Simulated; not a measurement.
## Understanding RbH from first principles

**What was measured.** A measured cell of cubic RbH (space group Fm-3m) at 298 K, from the Crystallography Open Database (2011, doi:10.1021/ja2067687), has a = 6.026 Å and 27.35 Å³/atom.

Computed with an electronic-structure code (plane waves, PAW, 420 eV cutoff): PBE, scalar-relativistic, no spin polarisation, 10×10×10 k-mesh, Gaussian smearing of 0.05 eV; PAW files: the program's generated set soft_2.

The chain of runs began from a cell as deposited in COD, expanded in volume.

The relaxed structure (symmetry read at 0.01 Å). Symmetry: Fm-3m, No. 225, cubic system. The conventional cell has a = 6.049 Å, b = 6.049 Å, c = 6.049 Å, α = 90.00°, β = 90.00°, γ = 90.00°. Around Rb (site symmetry m-3m) lie 6 H at 3.02 Å. H (site symmetry m-3m) is surrounded by 6 Rb at 3.02 Å. (Neighbours are counted to 15 % beyond the shortest distance.)

**Question.** Should it be a metal or an insulator?

**Answer.** Formal charges Rb⁺, H⁻ balance and leave closed shells on every ion, so a band insulator is expected, and the gap is 2.92 eV.

**Question.** What kind of gap is it?

**Answer.** It is direct, 2.92 eV. Within 0.6 eV of the edges the projected states are 89 % H 1s at the top of the valence band and 94 % Rb 5s at the bottom of the conduction band. 

**Question.** How ionic is it?

**Answer.** Bader charges against formal ones: Rb +0.75 (+1), H −0.75 (−1). The cations give up 75 % of the formal charge; Bader charges stay under formal ones because the anions' density reaches into the cations' basins.

**Question.** How stiff is it, in energy terms?

**Answer.** B0·V0 = 11.4 GPa × 27.69 Å³ = 1.97 eV/atom sets the scale: near the minimum ΔE ≈ ½ B0 V0 x², with x = V/V0 − 1, and a pressure of 0.11 GPa squeezes the volume by about 1 %. At the ends of the curve: x = −4.1 % predicts 1.6 meV/atom and the run gives 1.8; x = +3.9 % predicts 1.5 meV/atom and the run gives 1.4. Compression costs more and expansion less than the parabola says, since the crystal stiffens as it shrinks; B0′ measures that.

All results together:

* Volume: 27.67 Å³/atom
* Band gap: 2.92 eV
* Smallest direct gap: 2.92 eV
* Bader charges: Rb 0.75; H -0.75 e
* Formation energy from the elements (0 K, uncorrected): -0.16 eV/atom
* Bulk modulus (Birch–Murnaghan): 11.4 GPa
* Pressure derivative B0′: 3.6

**Against experiment.** PBE gives 6.049 Å and 27.67 Å³/atom, +1.2 % in volume (+0.4 % in length) from the database's cell. PBE usually overestimates volumes by a few per cent. The static lattice also lacks zero-point motion and thermal expansion, roughly 3.9 to 9.8 % in volume at 298 K by Grüneisen's rule, γ·3k_BT/(B0·V0) with γ of 1 to 2.5, so its own overestimate is larger than the figure.

Kohn–Sham gaps of semilocal functionals lie under measured ones, often by a third or more.

Run times: 5 of the runs behind this (PBE single point; inputs of 2 atoms) needed 0.47 to 4.9 s of wall time each (median 0.51 s), on 2 threads of Intel Xeon 6975P-C (Granite Rapids). Launch command: `dft run input.yaml --threads 2 --pin off --max-ram 2662MiB --backend cpu --events-out ev --progress --plain --runs-dir out`. The hosts were shared, so the times are rough. The program was a development build.
